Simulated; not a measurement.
KI (Fm-3m) from a database structure (r2SCAN geometry), in the program:

```
CELL_PARAMETERS angstrom
0.00000 3.54449 3.54449
3.54449 0.00000 3.54449
3.54449 3.54449 0.00000
ATOMIC_POSITIONS crystal
K 0.00000 0.00000 0.00000
I 0.50000 0.50000 0.50000
```

G0W0@PBE with 659 empty bands, a screening cutoff of 220 eV and a 4×4×4 mesh (PAW, contour deformation) gives 6.135 eV over the mesh points, from a PBE gap of 3.943 eV; it sums over 672 bands with 645 plane waves in the screening and a wave cutoff of 420 eV. The G0W0 figures hold for the stated bands, cutoff and mesh and aren't extrapolated. The values are computed, spin-unpolarised, and not measurements.

Q: Estimate the gap with starting point PBE0.

A: 6.837 eV (+0.702 eV), from a Kohn-Sham gap of 5.631 eV.

Q: Estimate the gap with empty bands 265, screening cutoff 120 eV.

A: 6.061 eV (-0.074 eV), from a Kohn-Sham gap of 3.943 eV.

Q: Estimate the gap with frequency model Godby-Needs pole.

A: 6.130 eV (-0.005 eV), from a Kohn-Sham gap of 3.943 eV.

Spin-orbit coupling is left out, which matters wherever the heavy atoms make up the band edges.

Cost: 4 timed runs behind this (inputs of 2 atoms) took 7.5 to 34 s of wall time each, on one NVIDIA H100 GPU, with 4 threads of AMD EPYC 7R13 (Zen 3). The hosts were shared, so the times are rough. The program was a development build.
